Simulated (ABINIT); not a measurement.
# BeTe (F-43m) in ABINIT: further runs

Aim: see how the results for BeTe move with the level of theory and the settings. Levels: PBE, PBE+D3, PBE+D3(BJ), PBE+D2. Tasks: equation of state.

All numbers are computed with ABINIT 10.8.3 (patched build); they aren't measurements. Logs are shortened: lines on timing, memory, paths and dates and some standing lists are left out, and cuts for length are marked. The log counts tension as positive stress, the text compression.

## 1. The structure

The structure is cubic, space group F-43m (No. 216). Conventional cell: a = 5.540 Å, b = 5.540 Å, c = 5.540 Å, α = 90.00°, β = 90.00°, γ = 90.00°. Te (site symmetry -43m) has 4 Be at 2.40 Å as nearest neighbours. Around Be (site symmetry -43m) lie 4 Te at 2.40 Å.

## 2. Equation of state, PBE

File run.abi:

```
ndtset 7
getwfk -1
scalecart1 3*0.9795861087
scalecart2 3*0.9864848297
scalecart3 3*0.9932883884
scalecart4 3*1.0000000000
scalecart5 3*1.0066227096
scalecart6 3*1.0131594038
scalecart7 3*1.0196128224

pp_dirpath "./"
pseudos "Te.GGA_PBE-JTH.xml, Be.GGA_PBE-JTH.xml"

acell 3*1.0
rprim
     0.0000000000     5.2345413652     5.2345413652
     5.2345413652     0.0000000000     5.2345413652
     5.2345413652     5.2345413652     0.0000000000
ntypat 2
znucl 52 4
natom 2
typat 1 2
xred
     0.7500000000     0.7500000000     0.7500000000
     0.0000000000     0.0000000000     0.0000000000

ecut 19.0
pawecutdg 38.0
pawxcdev 0

kptopt 1
ngkpt 8 8 8
nshiftk 1
shiftk 0.0 0.0 0.0

ixc 11

nband 9
occopt 3
tsmear 0.00183747

nstep 100
tolvrs 1.0e-9

iomode 3
prtwf 1
prtden 0
prteig 0
prtebands 0
enunit 2
```

Potentials or basis: JTH PAW PBE v2.0.

Launch:

```bash
> abinit run.abi > log 2>&1
```

run.abo:

```text
.Version 10.8.3 of ABINIT
 DATASET    1 : space group F-4 3 m (#216); Bravais cF (face-center cubic)
================================================================================
 Values of the parameters that define the memory need for DATASET  1.
     intxc =       0    ionmov =       0      iscf =      17    lmnmax =       8
     lnmax =       4     mgfft =      30  mpssoang =       2    mqgrid =    3001
     natom =       2  nloc_mem =       2    nspden =       1   nspinor =       1
    nsppol =       1      nsym =      24    n1xccc =       1    ntypat =       2
    occopt =       3   xclevel =       2
       mpw =        1076          nfft =       27000          nkpt =          29
 PAW method is used; the additional fine FFT grid is defined by:
   mgfftf=        45    nfftf =     91125
================================================================================
================================================================================
[... 71 lines left out ...]
 DATASET    7 : space group F-4 3 m (#216); Bravais cF (face-center cubic)
================================================================================
 Values of the parameters that define the memory need for DATASET  7.
     intxc =       0    ionmov =       0      iscf =      17    lmnmax =       8
     lnmax =       4     mgfft =      30  mpssoang =       2    mqgrid =    3001
     natom =       2  nloc_mem =       2    nspden =       1   nspinor =       1
    nsppol =       1      nsym =      24    n1xccc =       1    ntypat =       2
    occopt =       3   xclevel =       2
       mpw =        1219          nfft =       27000          nkpt =          29
 PAW method is used; the additional fine FFT grid is defined by:
   mgfftf=        45    nfftf =     91125
================================================================================
================================================================================

--------------------------------------------------------------------------------
------------- Echo of variables that govern the present computation ------------
--------------------------------------------------------------------------------
 -outvars: echo values of preprocessed input variables --------
            acell      1.0000000000E+00  1.0000000000E+00  1.0000000000E+00 Bohr
              amu      1.27600000E+02  9.01218200E+00
             ecut      1.90000000E+01 Hartree
           enunit           2
           getwfk          -1
              ixc          11
           jdtset        1    2    3    4    5    6    7
         kptrlatt        8    0    0      0    8    0      0    0    8
          kptrlen1     5.80131221E+01
          kptrlen2     5.84216787E+01
          kptrlen3     5.88245996E+01
          kptrlen4     5.92220751E+01
          kptrlen5     5.96142857E+01
          kptrlen6     6.00014023E+01
          kptrlen7     6.03835872E+01
            natom           2
            nband           9
           ndtset           7
            ngfft          30      30      30
          ngfftdg          45      45      45
             nkpt          29
            nstep         100
             nsym          24
           ntypat           2
           occopt           3
        pawecutdg      3.80000000E+01 Hartree
         pawxcdev           0
           prtden           0
        prtebands           0
           prteig           0
            rprim1     0.0000000000E+00  5.1276840068E+00  5.1276840068E+00
                       5.1276840068E+00  0.0000000000E+00  5.1276840068E+00
                       5.1276840068E+00  5.1276840068E+00  0.0000000000E+00
            rprim2     0.0000000000E+00  5.1637956472E+00  5.1637956472E+00
                       5.1637956472E+00  0.0000000000E+00  5.1637956472E+00
                       5.1637956472E+00  5.1637956472E+00  0.0000000000E+00
            rprim3     0.0000000000E+00  5.1994091567E+00  5.1994091567E+00
                       5.1994091567E+00  0.0000000000E+00  5.1994091567E+00
                       5.1994091567E+00  5.1994091567E+00  0.0000000000E+00
            rprim4     0.0000000000E+00  5.2345413652E+00  5.2345413652E+00
                       5.2345413652E+00  0.0000000000E+00  5.2345413652E+00
                       5.2345413652E+00  5.2345413652E+00  0.0000000000E+00
            rprim5     0.0000000000E+00  5.2692082126E+00  5.2692082126E+00
                       5.2692082126E+00  0.0000000000E+00  5.2692082126E+00
                       5.2692082126E+00  5.2692082126E+00  0.0000000000E+00
            rprim6     0.0000000000E+00  5.3034248087E+00  5.3034248087E+00
                       5.3034248087E+00  0.0000000000E+00  5.3034248087E+00
                       5.3034248087E+00  5.3034248087E+00  0.0000000000E+00
            rprim7     0.0000000000E+00  5.3372054953E+00  5.3372054953E+00
                       5.3372054953E+00  0.0000000000E+00  5.3372054953E+00
                       5.3372054953E+00  5.3372054953E+00  0.0000000000E+00
          spgroup         216
           tolvrs      1.00000000E-09
           tsmear      1.83747000E-03 Hartree
            typat      1  2
           useylm           1
           xangst1     4.0701802789E+00  4.0701802789E+00  4.0701802789E+00
                       0.0000000000E+00  0.0000000000E+00  0.0000000000E+00
           xangst2     4.0988444646E+00  4.0988444646E+00  4.0988444646E+00
                       0.0000000000E+00  0.0000000000E+00  0.0000000000E+00
           xangst3     4.1271132510E+00  4.1271132510E+00  4.1271132510E+00
                       0.0000000000E+00  0.0000000000E+00  0.0000000000E+00
           xangst4     4.1549999972E+00  4.1549999972E+00  4.1549999972E+00
                       0.0000000000E+00  0.0000000000E+00  0.0000000000E+00
           xangst5     4.1825173555E+00  4.1825173555E+00  4.1825173555E+00
                       0.0000000000E+00  0.0000000000E+00  0.0000000000E+00
           xangst6     4.2096773199E+00  4.2096773199E+00  4.2096773199E+00
                       0.0000000000E+00  0.0000000000E+00  0.0000000000E+00
           xangst7     4.2364912742E+00  4.2364912742E+00  4.2364912742E+00
                       0.0000000000E+00  0.0000000000E+00  0.0000000000E+00
            xcart1     7.6915260101E+00  7.6915260101E+00  7.6915260101E+00
                       0.0000000000E+00  0.0000000000E+00  0.0000000000E+00
            xcart2     7.7456934708E+00  7.7456934708E+00  7.7456934708E+00
                       0.0000000000E+00  0.0000000000E+00  0.0000000000E+00
            xcart3     7.7991137350E+00  7.7991137350E+00  7.7991137350E+00
                       0.0000000000E+00  0.0000000000E+00  0.0000000000E+00
            xcart4     7.8518120478E+00  7.8518120478E+00  7.8518120478E+00
                       0.0000000000E+00  0.0000000000E+00  0.0000000000E+00
            xcart5     7.9038123188E+00  7.9038123188E+00  7.9038123188E+00
                       0.0000000000E+00  0.0000000000E+00  0.0000000000E+00
            xcart6     7.9551372131E+00  7.9551372131E+00  7.9551372131E+00
                       0.0000000000E+00  0.0000000000E+00  0.0000000000E+00
            xcart7     8.0058082430E+00  8.0058082430E+00  8.0058082430E+00
                       0.0000000000E+00  0.0000000000E+00  0.0000000000E+00
             xred      7.5000000000E-01  7.5000000000E-01  7.5000000000E-01
                       0.0000000000E+00  0.0000000000E+00  0.0000000000E+00
            znucl       52.00000    4.00000

================================================================================

 chkinp: Checking input parameters for consistency, jdtset=   1.

 chkinp: Checking input parameters for consistency, jdtset=   2.
[... 40 lines left out ...]
 getcut: wavevector=  0.0000  0.0000  0.0000  ngfft=  45  45  45
         ecut(hartree)=     38.000   => boxcut(ratio)=   2.18655

--- Pseudopotential description ------------------------------------------------
- pspini: atom type   1  psp file is ./Te.GGA_PBE-JTH.xml
 Pseudopotential format is: paw10
 basis_size (lnmax)=  4 (lmn_size=  8), orbitals=   0   0   1   1
 Spheres core radius: rc_sph= 2.31107438
 Shapefunction is SIN type: shapef(r)=[sin(pi*r/rshp)/(pi*r/rshp)]**2
 Radius for shape functions =  2.10488624
 Compensation charge density is not taken into account in XC energy/potential

- pspini: atom type   2  psp file is ./Be.GGA_PBE-JTH.xml
 Pseudopotential format is: paw10
 basis_size (lnmax)=  4 (lmn_size=  8), orbitals=   0   0   1   1
 Spheres core radius: rc_sph= 1.60727588
 Shapefunction is SIN type: shapef(r)=[sin(pi*r/rshp)/(pi*r/rshp)]**2
 Radius for shape functions =  1.40108027
 Compensation charge density is not taken into account in XC energy/potential

   1.14173192E+03                                ecore*ucvol(ha*bohr**3)
--------------------------------------------------------------------------------

================================================================================

--- !BeginCycle
iteration_state: {dtset: 1, }
solver: {iscf: 17, nstep: 100, nline: 4, wfoptalg: 10, }
tolerances: {tolvrs: 1.00E-09, }
...
[... 1276 lines left out ...]
-Cartesian components of stress tensor (GPa)         [Pressure=  5.2212E-01 GPa]
- sigma(1 1)= -5.22116641E-01  sigma(3 2)=  0.00000000E+00
- sigma(2 2)= -5.22116641E-01  sigma(3 1)=  0.00000000E+00
- sigma(3 3)= -5.22116641E-01  sigma(2 1)=  0.00000000E+00

== END DATASET(S) ==============================================================
================================================================================

 -outvars: echo values of variables after computation  --------
            acell      1.0000000000E+00  1.0000000000E+00  1.0000000000E+00 Bohr
           etotal1    -2.3111434491E+01
           etotal2    -2.3113120546E+01
           etotal3    -2.3114458789E+01
           etotal4    -2.3115480943E+01
           etotal5    -2.3116208955E+01
           etotal6    -2.3116670453E+01
           etotal7    -2.3116894727E+01
            fcart1    -0.0000000000E+00 -0.0000000000E+00 -0.0000000000E+00
                      -0.0000000000E+00 -0.0000000000E+00 -0.0000000000E+00
            fcart2    -1.6295215569E-30 -8.1476077843E-31  3.2590431137E-30
                       1.6295215569E-30  8.1476077843E-31 -3.2590431137E-30
            fcart3     3.2367201999E-30  3.2367201999E-30 -9.7101605996E-30
                      -3.2367201999E-30 -3.2367201999E-30  9.7101605996E-30
            fcart4    -8.0374914776E-31 -8.0374914776E-31  2.4112474433E-30
                       8.0374914776E-31  8.0374914776E-31 -2.4112474433E-30
            fcart5    -0.0000000000E+00 -0.0000000000E+00 -0.0000000000E+00
                      -0.0000000000E+00 -0.0000000000E+00 -0.0000000000E+00
[... 38 lines left out ...]
                       0.0000000000E+00  0.0000000000E+00  0.0000000000E+00
           xangst1     4.0701802789E+00  4.0701802789E+00  4.0701802789E+00
                       0.0000000000E+00  0.0000000000E+00  0.0000000000E+00
           xangst2     4.0988444646E+00  4.0988444646E+00  4.0988444646E+00
                       0.0000000000E+00  0.0000000000E+00  0.0000000000E+00
           xangst3     4.1271132510E+00  4.1271132510E+00  4.1271132510E+00
                       0.0000000000E+00  0.0000000000E+00  0.0000000000E+00
           xangst4     4.1549999972E+00  4.1549999972E+00  4.1549999972E+00
                       0.0000000000E+00  0.0000000000E+00  0.0000000000E+00
           xangst5     4.1825173555E+00  4.1825173555E+00  4.1825173555E+00
                       0.0000000000E+00  0.0000000000E+00  0.0000000000E+00
           xangst6     4.2096773199E+00  4.2096773199E+00  4.2096773199E+00
                       0.0000000000E+00  0.0000000000E+00  0.0000000000E+00
           xangst7     4.2364912742E+00  4.2364912742E+00  4.2364912742E+00
                       0.0000000000E+00  0.0000000000E+00  0.0000000000E+00
             xred      7.5000000000E-01  7.5000000000E-01  7.5000000000E-01
                       0.0000000000E+00  0.0000000000E+00  0.0000000000E+00
 Calculation completed.
```

Wall time 55 s (1 thread of Arm Neoverse V1, shared host); peak memory 0.13 GiB.

What came out:

| Quantity | Value |
| --- | --- |
| Equilibrium volume | 22.74 Å³/atom (rough: see the caveat) |
| Bulk modulus | 58 GPa (rough) |

Energy against volume, from the lowest point:
```csv
volume (Å³/atom),energy (meV/atom)
19.979,74.29
20.404,51.35
20.829,33.14
21.254,19.24
21.679,9.33
22.104,3.05
22.529,0.00
```

Caveat: pressures at fixed basis lie under the slope of the energies; the minimum lies near or beyond the end of the volumes run.

(Continued in part 2 of 2.)
